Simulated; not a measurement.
A run of the program is set up as follows.

File input.yaml:

```yaml
crystal:
  lattice:
    - [2.31792125, 1.25812645, 4.47426622]
    - [-2.55099343, 1.42869694, 4.54915012]
    - [0.0311823, -3.00436059, 4.61370793]
  atoms:
    - { symbol: Ga, position: [0.35532441, 0.35765176, 0.35486328] }
    - { symbol: Ga, position: [0.14258232, 0.14427422, 0.14809317] }
    - { symbol: Ga, position: [0.64684635, 0.64193288, 0.64522376] }
    - { symbol: Ga, position: [0.85928943, 0.85230765, 0.85449679] }
    - { symbol: O, position: [0.55159001, 0.94817659, 0.25058366] }
    - { symbol: O, position: [0.2498911, 0.55249629, 0.94857095] }
    - { symbol: O, position: [0.94469321, 0.25448621, 0.54970061] }
    - { symbol: O, position: [0.44761172, 0.05485042, 0.74694518] }
    - { symbol: O, position: [0.74921867, 0.44349733, 0.05594139] }
    - { symbol: O, position: [0.05295279, 0.75032667, 0.44558121] }
hamiltonian:
  xc: r2scan
  pseudopotentials: { kind: paw }
kpoints:
  mp_grid: { grid: [7, 7, 6] }
scf:
  occupations: { method: fermi_dirac, width: 0.05 }
  n_extra_bands: 25
output:
  forces: true
  stress: true
  eigenvalues: true
  dos: { projected: true, de: 0.05, nscf_kmesh: { grid: [11, 11, 9] } }
```

Potentials or basis: built-in PAW.

Command:

```console
$ dft run input.yaml --threads 4 --pin off --max-ram 11264MiB --backend cpu --events-out ev --progress --plain --runs-dir out
```

(1) Predict the band gap on the k mesh.

(2) Estimate the pressure.

## Answers

(1) 3.35 eV, indirect (least direct gap 3.54 eV).

(2) 2.8 GPa.

Caveat: odd divisions of the mesh miss points on the zone boundary, where band edges often lie, so the gap on the mesh can be too wide; the PAW data sets come from PBE, with cores solved anew for the run's functional, which leaves a small shift of forces and pressure.

Time and hardware: the run behind this (10 atoms in its input) took 3 min on 4 threads of Arm Neoverse V2, with a peak memory of 2.3 GiB. The host was shared with other jobs. The program was a development build.
